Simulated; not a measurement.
Input of a run:

File input.yaml:

```yaml
crystal:
  lattice:
    - [2.877, 0.0, 0.0]
    - [0.0, 2.877, 0.0]
    - [0.0, 0.0, 3.585]
  atoms:
    - { symbol: Pd, position: [0.5, 0.5, 0.5] }
    - { symbol: Mn, position: [0.0, 0.0, 0.0], spin: 4.0 }
hamiltonian:
  xc: blyp
  pseudopotentials: { kind: paw }
  dispersion: d3bj
magnetization:
  spin_polarized: true
kpoints:
  mp_grid: { grid: [9, 9, 8] }
scf:
  occupations: { method: fermi_dirac, width: 0.05 }
output:
  forces: true
  stress: true
  write_density: true
  write_potential: true
  elf: true
  volumetric_format: npy
relax:
  f_tol: 0.01
  max_steps: 40
  cell: { stress_tol: 0.05 }
```

Potentials or basis: built-in PAW.

Launch:

```console
$ dft run input.yaml --threads 2 --pin off --max-ram 5632MiB --backend cpu --events-out ev --progress --plain --runs-dir out
```

What does it give for the relaxed cell?

a = 2.955 Å, b = 2.955 Å, c = 3.371 Å, α = 90.00°, β = 90.00°, γ = 90.00°.

Predict the relaxed volume.

14.71 Å³/atom.

Predict the band gap on the k mesh.

none (metal or under the smearing width).

Predict the space group after relaxing (to 0.05 Å).

P4/mmm (No. 123).

Final structure:
```
Pd Mn
1.0
     2.95481    0.00000    0.00000
     0.00000    2.95481    0.00000
     0.00000    0.00000    3.37077
Pd Mn
1 1
Direct
  0.50000 0.50000 0.50000
  0.00000 0.00000 0.00000
```

Caveat: pairwise dispersion overbinds metals, which lowers pressure and volume; the PAW data sets come from PBE, with cores solved anew for the run's functional, which leaves a small shift of forces and pressure.

Time and hardware: a run of the BLYP+D3(BJ) cell relaxation behind this (2 atoms in its input) took 9.2 s (wall time) on 2 threads of Intel Xeon 6975P-C (Granite Rapids), with a peak memory of 0.44 GiB. The host was shared, and the program was a development build.
